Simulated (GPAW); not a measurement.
Here is a GPAW 26.7.0 calculation.

File run.py:

```python
from ase import Atoms
from ase.dft.bandgap import bandgap
from ase.io import write
from ase.units import GPa
from gpaw import GPAW, PW

atoms = Atoms(['Au', 'Au', 'Au', 'Cu'],
              cell=[[3.98, 0.0, 0.0],
                    [0.0, 3.98, 0.0],
                    [0.0, 0.0, 3.98]],
              scaled_positions=[[0.52201, 0.499826, -0.003287],
                                [0.491349, -0.006604, 0.49211],
                                [0.004882, 0.496545, 0.483895],
                                [0.001037, 0.004599, 0.008342]],
              pbc=True)

calc = GPAW(mode=PW(600),
            xc='PBE',
            kpts={'size': (7, 7, 7), 'gamma': True},
            occupations={'name': 'fermi-dirac', 'width': 0.05},
            nbands=42,
            convergence={'density': 1e-05, 'energy': 1e-05},
            maxiter=150,
            txt='gpaw.txt')
atoms.calc = calc
energy = atoms.get_potential_energy()
forces = atoms.get_forces()
stress = atoms.get_stress()
calc.write('gs.gpw')
write('result.traj', atoms)
print(f'Energy: {energy:.6f} eV')
print('Forces (eV/A):')
print(forces.round(4))
print('Stress (GPa):', (stress / GPa).round(3))
print('Fermi level:', round(calc.get_fermi_level(), 4), 'eV')
print(f'Gap: {bandgap(calc)[0]:.4f} eV, direct: {bandgap(calc, direct=True)[0]:.4f} eV')
```

Potentials or basis: GPAW PAW data sets (gpaw-data 1.2.1), pw.

Run with:

```bash
$ OMP_NUM_THREADS=1 python run.py
```

(1) What does it give for the band gap on the k mesh?

(2) Estimate the largest force.

(3) Estimate the pressure.

Results:

(1) none (metal or under the smearing width).

(2) 0.737 eV/Å.

(3) 10.8 GPa.

Caveat: with these Cu and Au data sets, volumes or pressures lay over 1.5 % or 2 GPa off other programs in two to four cells of ten.

A run of the PBE single point behind this (4 atoms in its input) needed 6.8 min of wall time on one thread of Intel Xeon at 2.7 GHz. The host was shared with other jobs.
